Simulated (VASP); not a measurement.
The system is AlAs.

```
CELL_PARAMETERS angstrom
0.00000 5.66080 5.66080
5.66080 0.00000 5.66080
5.66080 5.66080 0.00000
ATOMIC_POSITIONS crystal
As 0.37500 0.37500 0.37500
As 0.37500 0.37500 0.87500
As 0.37500 0.87500 0.37500
As 0.37500 0.87500 0.87500
As 0.87500 0.37500 0.37500
As 0.87500 0.37500 0.87500
As 0.87500 0.87500 0.37500
As 0.87500 0.87500 0.87500
Al 0.00000 0.00000 0.00000
Al 0.00000 0.00000 0.50000
Al 0.00000 0.50000 0.00000
Al 0.00000 0.50000 0.50000
Al 0.50000 0.00000 0.00000
Al 0.50000 0.00000 0.50000
Al 0.50000 0.50000 0.00000
Al 0.50000 0.50000 0.50000
```

```yaml
Program: VASP 6.6.1
Task: phonon dispersion
Functional: LDA
Potentials_or_basis: VASP PAW LDA potentials, release 64 (As, Al)
Cutoff: 520 eV
k_mesh: 3 × 3 × 3
Occupations: gaussian, width 0.02 eV
Spin: no spin polarisation
Long-range_dipole_term: yes
Supercell_matrix: "[2, 0, 0, 0, 2, 0, 0, 0, 2]"
Further_INCAR_settings: LREAL = Auto; ALGO = Fast; EDIFF = 1e-07; IBRION = 6; POTIM = 0.015; NSW = 1
```

Problem. Is this structure dynamically stable at this level, and how far does the spectrum reach?

Solution. Yes, as far as this q mesh shows: no mode on the path is imaginary. The highest frequency is 386 cm⁻¹.

Phonon frequencies at the corners of the path (cm⁻¹, interpolated; i marks imaginary ones):
| point | frequencies |
| --- | --- |
| Γ | 0 0 0 351 351 386 |
| X | 88 88 205 323 323 383 |
| W | 109 125 193 325 336 362 |
| K | 80 133 195 328 329 368 |
| L | 59 59 203 341 341 361 |
| U | 80 133 195 328 329 368 |

A q mesh this small can miss soft modes between its points.

Timing: the VASP run behind this needed 5.1 min of wall time on one MPI rank of Intel Xeon 6975P-C (Granite Rapids). Command: `mpirun -np 1 vasp_std > vasp.out`. The host was shared with other jobs, which can slow a run.
